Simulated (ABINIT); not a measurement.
Wanted: the native input for an ABINIT 10.8.3 (patched build) run.

| Property | Result |
| --- | --- |
| Task | equation of state |
| Functional | LDA-PZ |
| Potentials or basis | JTH PAW LDA v2.0 |
| Cutoff | 408 eV |
| k mesh | 8 × 8 × 4 |
| Occupations | fermi-dirac, width 0.05 eV |
| Spin | no spin polarisation |
| Fine-grid cutoff | 816.342 eV |

Crystal: TiTe2.

```
Te Ti
1.0
     3.77700    0.00000    0.00000
    -1.88850    3.27098    0.00000
     0.00000    0.00000    6.49800
Te Ti
2 1
Cartesian
  0.0000 2.1807 4.7903
  1.8885 1.0903 1.7077
  0.0000 0.0000 0.0000
```

The input as run:

run.abi

```
# Datasets: one volume each
ndtset 7
getwfk -1
scalecart1 3*0.9795861087
scalecart2 3*0.9864848297
scalecart3 3*0.9932883884
scalecart4 3*1.0000000000
scalecart5 3*1.0066227096
scalecart6 3*1.0131594038
scalecart7 3*1.0196128224

# Pseudopotentials
pp_dirpath "./"
pseudos "Te.LDA_PW-JTH.xml, Ti.LDA_PW-JTH.xml"

# Structure
acell 7.1374955727 7.1374955727 12.2794403578
rprim
     1.0000000000     0.0000000000     0.0000000000
    -0.5000000000     0.8660254038     0.0000000000
     0.0000000000     0.0000000000     1.0000000000
ntypat 2
znucl 52 22
natom 3
typat 1 1 2
xred
     0.3333333333     0.6666666667     0.7372000000
     0.6666666667     0.3333333333     0.2628000000
     0.0000000000     0.0000000000     0.0000000000

# Plane-wave basis
ecut 15.0
pawecutdg 30.0

# k points
kptopt 1
ngkpt 8 8 4
nshiftk 1
shiftk 0.0 0.0 0.0

# Exchange and correlation
ixc 2

# Bands and occupations
nband 16
occopt 3
tsmear 0.05 eV

# SCF cycle
nstep 100
tolvrs 1.0e-9

# Output
iomode 3
prtwf 1
prtden 0
prteig 0
prtebands 0
enunit 2
```

Potentials or basis: JTH PAW LDA v2.0.

Run with:

```console
$ abinit run.abi > log 2>&1
```

It gave:

```yaml
Equilibrium_volume: "25.24 Å³/atom (rough: see the caveat)"
Bulk_modulus_at_fixed_shape_and_positions: 75 GPa (rough)
```

Caveat: pressures at fixed basis lie under the slope of the energies; the minimum lies near or beyond the end of the volumes run; the cell was scaled at fixed shape and fractional positions, which overstates the stiffness of a crystal with free parameters, most of all of layers and chains.

Wall time 3.1 min on 1 thread of Intel(R) Xeon(R) Processor @ 2.70GHz, with other jobs on the host, peak memory 0.14 GiB.
